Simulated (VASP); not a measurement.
Runs of VASP 6.6.1 on SrAlSi. Symmetry: P-6m2, No. 187, hexagonal system. Conventional cell: a = 4.250 Å, b = 4.250 Å, c = 4.779 Å, α = 90.00°, β = 90.00°, γ = 120.00°. Sr (site symmetry -6m2) is surrounded by 6 Si at 3.43 Å and 6 Al at 3.43 Å. Si (site symmetry -6m2) has 3 Al at 2.45 Å as nearest neighbours. Al (site symmetry -6m2) is surrounded by 3 Si at 2.45 Å. Measurements of this composition are mostly on another form, of space group No. 191.

```tsv
task	level	potentials or basis	spin	cell	k mesh	cutoff (eV)	smearing	other keys	gap on the mesh (eV)	pressure (GPa)
single point	SCAN	VASP PAW PBE potentials, release 64 (Sr_sv, Si, Al)	off	volume scaled by 1.25	7 × 7 × 6	520	methfessel-paxton 0.1 eV	-	none	-8.3
core levels	vdW-DF	VASP PAW PBE potentials, release 64 (Sr_sv, Si, Al)	off	as given	7 × 7 × 6	520	fermi-dirac 0.02 eV	-	none	1.8
single point	RPBE	VASP PAW PBE potentials, release 64 (Sr_sv_GW, Si_GW, Al_GW)	off	as given	7 × 7 × 6	550	gaussian 0.05 eV	-	none	1.8
optical spectrum	MS2	VASP PAW PBE potentials, release 64 (Sr_sv, Si, Al)	off	volume scaled by 1.08	7 × 7 × 6	500	methfessel-paxton 0.1 eV	ISYM = 1	none	(a)
```

Task: Estimate the missing entries.

Result: (a) -4.5.

Caveats: the PAW data sets were made with another functional, which shifts forces and pressure a little; spectra need much finer meshes, so this one isn't converged (some runs); independent-particle spectra lack excitons (some runs); the intraband (Drude) part of a metal's response may be missing (some runs).

A k mesh can miss the band edges, and the runs leave out spin-orbit coupling on Sr.

A gap of «none» marks a metal or a gap under the smearing width.

Timing: 4 timed runs behind this (inputs of 3 atoms) needed 64 s to 23 min of wall time each, on one MPI rank of AMD EPYC 7R13 (Zen 3). For example: RPBE single point, 79 s; SCAN single point, 5 min. The times give a sense of scale, and aren't a controlled comparison. The hosts were shared with other jobs, which can slow a run.
